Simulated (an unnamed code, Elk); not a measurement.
**What spin–orbit coupling does to the bands of NbRu$_{3}$**

```yaml
crystal:
  lattice:
    - [3.88000, 0.00000, 0.00000]
    - [0.00000, 3.88000, 0.00000]
    - [0.00000, 0.00000, 3.88000]
  atoms:
    - { symbol: Nb, position: [0.00000, 0.00000, 0.00000] }
    - { symbol: Ru, position: [0.00000, 0.50000, 0.50000] }
    - { symbol: Ru, position: [0.50000, 0.00000, 0.50000] }
    - { symbol: Ru, position: [0.50000, 0.50000, 0.00000] }
```

Atom numbers follow the list: Nb1, Ru2, Ru3, Ru4.

The cell is COD entry 2310239, as deposited and not checked against the literature; nothing was relaxed.

Spin polarisation is left out, and whether a magnetic state lies lower isn't shown here.

Methods: DFT, PBE, all-electron APW+lo, Dirac cores, scalar-relativistic bands (Elk 11.2.3 with local patches); DFT, PBE, all-electron APW+lo, Dirac cores, scalar-relativistic bands with second-variational spin-orbit coupling (Elk 11.2.3 with local patches).

Sampling and basis: a Γ-centred 8×8×8 k mesh, Fermi–Dirac smearing of 0.0544 eV, R·Kmax = 8 on the mean sphere radius, lmax = 10, no spin polarisation; the unnamed code's LAPW agrees with Elk's plain run of this crystal in finding no gap (where the two part, Elk's levels and gaps are left out).

Levels between -4 and 3 eV, each run counted from its own valence-band top where it has a gap, else its Fermi level. Scalar levels are listed once for both spins; with the coupling every spinor state is counted. Levels near the edges of the range can cross them.

At Γ (0.000, 0.000, 0.000) the scalar-relativistic levels are -1.78 (×3), 0.47 (×2), 1.77, 2.29 (×3). What are they with spin–orbit coupling?

-1.85 (×4), -1.66 (×2), 0.48 (×4), 1.76 (×2), 2.19 (×2), 2.32 (×4).

At X (0.000, 0.500, 0.000) the scalar-relativistic levels are -3.88, -3.42, -2.80 (×2), -2.57 (×2), -1.06, -0.74, -0.40 (×2), -0.32, 0.88, 1.11 (×2), 1.88, 2.29, 2.63. What are they with spin–orbit coupling?

-3.89 (×2), -3.42 (×2), -2.83 (×2), -2.80 (×2), -2.58 (×2), -2.58 (×2), -1.11 (×2), -0.75 (×2), -0.45 (×2), -0.34 (×2), -0.32 (×2), 0.89 (×2), 1.06 (×2), 1.16 (×2), 1.88 (×2), 2.29 (×2), 2.63 (×2).

At M (0.500, 0.500, 0.000) the scalar-relativistic levels are -3.57 (×2), -3.28, -3.24, -3.09, -2.74, -2.64 (×2), -2.61 (×2), -2.54, -1.77, -0.97, -0.92 (×2), -0.11, 0.01, 1.60, 1.71 (×2). What are they with spin–orbit coupling?

-3.59 (×2), -3.58 (×2), -3.29 (×2), -3.25 (×2), -3.10 (×2), -2.76 (×2), -2.70 (×2), -2.62 (×2), -2.61 (×4), -2.51 (×2), -1.77 (×2), -0.96 (×2), -0.93 (×2), -0.92 (×2), -0.10 (×2), 0.02 (×2), 1.57 (×2), 1.70 (×2), 1.73 (×2).

Wall times with 4 atoms in the input: unnamed code, 90 s, on one thread (processor not recorded). Time covers all that its run computed. The unnamed code was a development build.
